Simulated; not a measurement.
Theory: DFT, PBE, PAW with the program's default frozen-core files, scalar-relativistic.

Each compound is held at the geometry listed; prototypes and MP cells needn't be known phases (conventional cell, sites, settings):

BaAg2S2: P-3m1, a = 4.39 Å, b = 4.39 Å, c = 7.19 Å, α = 90.00°, β = 90.00°, γ = 120.00°; Ba 1a (0.000 0.000 0.000), Ag 2d (0.333 0.667 0.623), S 2d (0.333 0.667 0.253); COD 1509711, reported; 6×6×3 k mesh, smearing 0.02 eV, no spin
AgCl: Cmcm, a = 3.74 Å, b = 11.11 Å, c = 3.92 Å, α = 90.00°, β = 90.00°, γ = 90.00°; Ag 4c (0.000 0.603 0.750), Cl 4c (0.500 0.635 0.250); MP-relaxed cell mp-570858; 9×9×8 k mesh, smearing 0.03 eV, no spin
AgSbTe2: P4/mmm, a = 4.29 Å, b = 4.29 Å, c = 6.07 Å, α = 90.00°, β = 90.00°, γ = 90.00°; Ag 1c (0.500 0.500 0.000), Sb 1b (0.000 0.000 0.500), Te 1a (0.000 0.000 0.000), Te 1d (0.500 0.500 0.500); COD 4111783, measured; 8×8×6 k mesh, smearing 0.03 eV, no spin
ScAg: Pm-3m, a = 3.41 Å, b = 3.41 Å, c = 3.41 Å, α = 90.00°, β = 90.00°, γ = 90.00°; Sc 1b (0.500 0.500 0.500), Ag 1a (0.000 0.000 0.000); COD 1509537, reported; 12×12×12 k mesh, smearing 0.03 eV, no spin
CdAg: Pm-3m, a = 3.33 Å, b = 3.33 Å, c = 3.33 Å, α = 90.00°, β = 90.00°, γ = 90.00°; Cd 1b (0.500 0.500 0.500), Ag 1a (0.000 0.000 0.000); COD 9008796, reported; 10×10×10 k mesh, smearing 0.03 eV, no spin

Semilocal functionals give too small gaps and can close them; gaps under 0.4 eV may also close off the mesh.

No spin–orbit coupling, which matters for the heavy atoms here.

Question: Order by the Bader charge on Ag, lowest value first.
A. ScAg (Pm-3m)
B. CdAg (Pm-3m)
C. AgCl (Cmcm)
D. BaAg2S2 (P-3m1)
E. AgSbTe2 (P4/mmm)

Answer: A (-1.44 e), B (-0.24 e), E (+0.15 e), D (+0.30 e), C (+0.55 e).

Time and hardware: 5 timed runs behind this (inputs of 2 to 5 atoms) needed 9.6 to 41 s of wall time each (median 17 s), on 1 to 2 threads (processor not recorded). The program was a development build.
